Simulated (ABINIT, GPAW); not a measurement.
Cost and result for the band gap of CaF2

The structure is tetragonal, space group P4/mmm (No. 123). Conventional cell: a = 3.750 Å, b = 3.750 Å, c = 3.023 Å, α = 90.00°, β = 90.00°, γ = 90.00°. Around Ca (site symmetry 4/mmm) lie 8 F at 2.41 Å. F (site symmetry mmm) is surrounded by 4 Ca at 2.41 Å and 4 F at 2.65 Å.

The cell comes from a database or a generator and needn't be the stable form of this composition.

| rung | level | program and potentials | cutoff (eV) | k mesh | core time | chip | band gap (eV) | notes |
| --- | --- | --- | --- | --- | --- | --- | --- | --- |
| LDA | LDA | ABINIT, JTH PAW LDA v2.0 | 626 | 7 × 7 × 9 | - | - | 4.90 | from the band path |
| GGA | PBEsol | GPAW, PAW data sets generated for this functional | 800 | 6 × 6 × 7 | 2.2 min | Intel Xeon Skylake/Cascade Lake | 5.05 | - |
| LDA | LDA | GPAW, the program's PAW data sets (release 1.2.1) made for this functional | 800 | 6 × 6 × 7 | 2.3 min | Intel Xeon Skylake/Cascade Lake | 4.91 | - |
| meta-GGA | r2SCAN | GPAW, GPAW PAW data sets (gpaw-data 1.2.1) | 800 | 6 × 6 × 7 | 6.4 min | Intel Xeon Skylake/Cascade Lake | 5.81 | potentials made for PBE |

Times are single runs on shared hosts, so they are rough; meshes, cutoffs and the tasks' sizes weigh on the time. Task: band structure. All rows: no spin polarisation. Gaps are the least found on the k mesh or the band path, and a mesh can miss the band edges. Meshes differ between rows, which moves values too. All levels ran on this one cell, unrelaxed unless noted. Meshes are those of the run's cell of 3 atoms unless a note names another. Runs on faulty files, with rough fits or with known faults for this quantity aren't shown. PBE isn't shown for this crystal. No row holds spin-orbit coupling.

By rung: LDA 4.90 to 4.91; GGA 5.05; meta-GGA 5.81 (eV).

The gap widens from LDA through PBEsol to r2SCAN, with most of the gain at the last step. The two LDA values, 4.90 and 4.91 eV, differ far less than that step, so the choice of program hardly matters at this level. In so ionic a fluoride the valence band edge is mainly F 2p and the conduction band edge is built from Ca and diffuse s-like states. The orbital-dependent r2SCAN potential probably separates the two more strongly because it recovers part of the derivative discontinuity missing from LDA and PBEsol.

All the values lie far below the well-known gap of fluorite, the stable form of CaF2. Semilocal functionals account for part of this, but the structure probably contributes too: the mmm site symmetry rules out fluorite's tetrahedral fluorine site, and the altered electrostatic potential and F–F overlap can raise the top of the valence band. The results therefore support an ordering of functionals for this polymorph, not a judgement of their accuracy for fluorite.
